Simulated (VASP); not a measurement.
Input of a VASP 6.6.1 run:

Contents of INCAR:

```
PREC = Accurate
ENCUT = 520
EDIFF = 1E-6
ISMEAR = 0
SIGMA = 0.1
LREAL = F
LASPH = T
NELM = 60
ALGO = Normal
ISIF = 2
LWAVE = F
LCHARG = T
METAGGA = MS2
LMIXTAU = T
LELF = T
LVHAR = T
```

Contents of KPOINTS:

```
regular mesh
0
Gamma
  5 5 5
```

The input POSCAR:

```
GaAgS2
1.0
    4.0664465683     -4.0671056232      0.0000000000
    4.0664465683      4.0671056232      0.0000000000
   -4.0592258432      0.0000000000      5.1972312823
Ag Ga S
2 2 4
Cartesian
    1.9733541500      3.0669452554      2.6300001097
    4.0029670716     -3.0669452554      0.0313844686
    1.9626433525     -1.0145704077      2.6311848706
    3.9922562741      1.0145704077      0.0325692294
    5.8725663034      1.1818787284      1.3245413659
    0.0915938698     -0.8668768020      3.9386617512
    3.8429533818     -1.1818787284      3.9231570071
    2.1212067914      0.8668768020      1.3400461101
```

Potentials or basis: VASP PAW PBE potentials, release 64 (Ag, Ga_d, S).

Launch:

```bash
$ cat potpaw_PBE.64/Ag/POTCAR potpaw_PBE.64/Ga_d/POTCAR potpaw_PBE.64/S/POTCAR > POTCAR
$ mpirun -np 1 vasp_std > vasp.out
```

Problem. Predict the band gap on the k mesh.

Solution. 1.39 eV, direct.

Problem. Predict the pressure.

Solution. -0.6 GPa.

Problem. Estimate the largest force.

Solution. 0.058 eV/Å.

Forces in eV/Å, atoms in the order of the input:
```
Ag  -0.017  0.006  0.004
Ag  -0.017 -0.006  0.004
Ga   0.049 -0.026  0.001
Ga   0.049  0.026  0.001
S   -0.052  0.027  0.004
S    0.020  0.046 -0.009
S   -0.052 -0.027  0.004
S    0.020 -0.046 -0.009
```

Caveat: the PAW data sets were made with another functional, which shifts forces and pressure a little.

Time and hardware: the MS2 single point behind this (8 atoms in its input) took 23 min (wall time) on one MPI rank of AMD EPYC 9R45 (Zen 5). The host was shared with other jobs.
